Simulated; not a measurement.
**Point defect: O interstitial in TiAl**

All numbers below come from an electronic-structure code, DFT PBE, scalar-relativistic, plane waves, PAW. Settings: 420 eV cutoff, 7×7×7 k-mesh, Gaussian smearing of 0.10 eV, no spin polarisation.

Host crystal, relaxed:

```cif
data_structure
_symmetry_space_group_name_H-M 'P 1'
_symmetry_Int_Tables_number 1
_cell_length_a 2.8216
_cell_length_b 2.8216
_cell_length_c 4.0783
_cell_angle_alpha 90.000
_cell_angle_beta 90.000
_cell_angle_gamma 90.000
_cell_volume 32.47
loop_
_atom_site_label
_atom_site_type_symbol
_atom_site_fract_x
_atom_site_fract_y
_atom_site_fract_z
_atom_site_occupancy
Ti1 Ti 0.50000 0.50000 0.50000 1
Al1 Al 0.00000 0.00000 0.00000 1
```

Supercell of 8 atoms, rows in host cell vectors: -2 0 0; 0 2 0; 1 -1 -1. Atoms relax at the host's cell, keeping the symmetry that the supercell leaves at the site. The cell is small, so energies carry finite-size errors of tenths of an eV. The host is a metal.

Defect: O interstitial at (0.000, 0.000, 0.500) of the host cell, charge 0.

Problem. Give the relaxed supercell.

Solution.
```
CELL_PARAMETERS angstrom
-5.64328 0.00000 0.00000
0.00000 5.64328 0.00000
2.82164 -2.82164 -4.07827
ATOMIC_POSITIONS crystal
Ti 0.00663 0.00663 0.50000
Ti 0.00663 0.49337 0.50000
Ti 0.49337 0.00663 0.50000
Ti 0.49337 0.49337 0.50000
Al 0.00000 0.50000 0.00000
Al 0.01229 0.01229 0.02458
Al 0.48771 0.48771 0.97542
Al 0.50000 0.00000 0.00000
O 0.75000 0.75000 0.50000
```
Around the defect: 4 Ti at 2.05 Å, 2 Al at 2.14 Å. The run ended with a moment of 0.00 μB (no spin polarisation).

Cost: 2 runs of about 1.5 core-minutes in all, on Intel Xeon Processor @ 2.70GHz (shared hosts).